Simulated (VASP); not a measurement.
# Settings for Bi₂Se₃: relaxation with set parts of the cell free

Bi₂Se₃, sheet, 5 atoms in the cell. PBE, constrained relaxation; PAW potentials Se, Bi_d (PBE set). VASP 6.6.1.

Wanted: in-plane lengths a, b within 0.2 %.

The series start from Vacuum (Å): 12; Cutoff ENCUT (eV): 350; k mesh: 5 × 5 × 1; EDIFFG: -0.01. Each series keeps the choices made before it, and each single choice may use up half of a tolerance. Times cover all steps of a run.

## Vacuum (Å)

| Vacuum (Å) | In-plane lengths a, b, largest deviation against the largest value | Time (s) |
|---|---|---|
| 8 | 0.041 % | 52 |
| 12 | 0.0043 % | 74 |
| 16 | 0.0046 % | 85 |
| 20 (reference) | 0 % | 112 |

## Cutoff ENCUT (eV)

| Cutoff ENCUT (eV) | In-plane lengths a, b, largest deviation against the largest value | Time (s) |
|---|---|---|
| 200 | 7.2 % | 52 |
| 250 | 0.25 % | 36 |
| 300 | 0.33 % | 40 |
| 350 | 0.32 % | 52 |
| 400 | 0.029 % | 52 |
| 450 (reference) | 0 % | 71 |

## k mesh

| k mesh | In-plane lengths a, b, largest deviation against the largest value | Time (s) |
|---|---|---|
| 3 × 3 × 1 | 0.62 % | 30 |
| 4 × 4 × 1 | 0.048 % | 44 |
| 5 × 5 × 1 | 0.13 % | 52 |
| 6 × 6 × 1 | 0.092 % | 73 |
| 8 × 8 × 1 (reference) | 0 % | 119 |

## EDIFFG

| EDIFFG | In-plane lengths a, b, largest deviation against the largest value | Time (s) |
|---|---|---|
| -0.05 | 0.28 % | 55 |
| -0.02 | 0.062 % | 75 |
| -0.01 | 0.038 % | 73 |
| -0.005 (reference) | 0 % | 102 |

## Question

The rows run from the loosest to the tightest. For each series: choose the loosest value from which every tighter one stays within half of the tolerance.

## Answer

- Vacuum (Å): 8
- Cutoff ENCUT (eV): 400
- k mesh: 6 × 6 × 1
- EDIFFG: -0.02

## All choices together

| Input | In-plane lengths a, b, largest deviation against the largest value | Time (s) |
|---|---|---|
| cell relaxed without constraints, so the vacuum is free to shrink (naive) | no result | 482 |
| chosen settings | 0.14 % | 75 |
| reference settings throughout | 0 % | 451 |

The tolerance is met.

Values of the reference run: In-plane lengths a, b: 4.185, 4.184 Å.

## The input

INCAR.step1:
```
SYSTEM = Bi2Se3
  ALGO = Normal
  EDIFF = 1E-7
  EDIFFG = -0.02
  ENCUT = 400
  IBRION = 2
  ISIF = 3
  ISMEAR = 0
  ISYM = 0
  KPAR = 2
  LASPH = .True.
  LATTICE_CONSTRAINTS = .TRUE. .TRUE. .FALSE.
  LCHARG = .False.
  LREAL = .False.
  LWAVE = .False.
  NELM = 100
  NSW = 50
  POTIM = 0.5
  PREC = Accurate
  SIGMA = 0.05
```

INCAR.step3, as INCAR.step1 but for:
```
- EDIFFG = -0.02
- IBRION = 2
- ISIF = 3
- LATTICE_CONSTRAINTS = .TRUE. .TRUE. .FALSE.
- NSW = 50
- POTIM = 0.5
+ ISIF = 2
+ NSW = 0
```

KPOINTS:
```
Automatic mesh
0
Gamma
  6 6 1
  0 0 0
```

POSCAR.step1:
```
Bi2Se3
1.0
    4.2258600000      0.0000000000      0.0000000000
    2.1129300000      3.6597020000      0.0000000000
    0.0000000000      0.0000000000     14.9680780000
Se Bi
3 2
Direct
    0.0028410000      0.0024900000      0.5001380900
    0.3267140000      0.3363630000      0.7330177900
    0.6653620000      0.6676090000      0.2674885500
    0.3384400000      0.3307180000      0.3713989400
    0.6666440000      0.6628200000      0.6279566400
```

POSCAR.step3:
```
Bi2Se3
1.0
    4.1818897820     -0.0024955295      0.0000000000
    2.0887861847      3.6186854817      0.0000000000
    0.0000000000      0.0000000000     14.9680780000
Se Bi
3 2
Direct
    0.0004396165      0.9988738314      0.4999818622
    0.3323074914      0.3331566006      0.7353435753
    0.6676011798      0.6664535160      0.2646325997
    0.3342155630      0.3339763750      0.3695516808
    0.6654371493      0.6675396770      0.6304902921
```

Commands (each step's output is kept before the next begins):
```
cat potpaw_PBE.64/Se/POTCAR potpaw_PBE.64/Bi_d/POTCAR > POTCAR
cp INCAR.step1 INCAR
cp POSCAR.step1 POSCAR
mpirun -np 8 vasp_std > vasp.out
cp CONTCAR POSCAR
mpirun -np 8 vasp_std > vasp.out
cp CONTCAR POSCAR
cp INCAR.step3 INCAR
cp POSCAR.step3 POSCAR
mpirun -np 8 vasp_std > vasp.out
```

The chosen input took VASP 6.6.1 75 s on 8 cores (Intel Xeon 6975P-C (Granite Rapids)), a shared host.
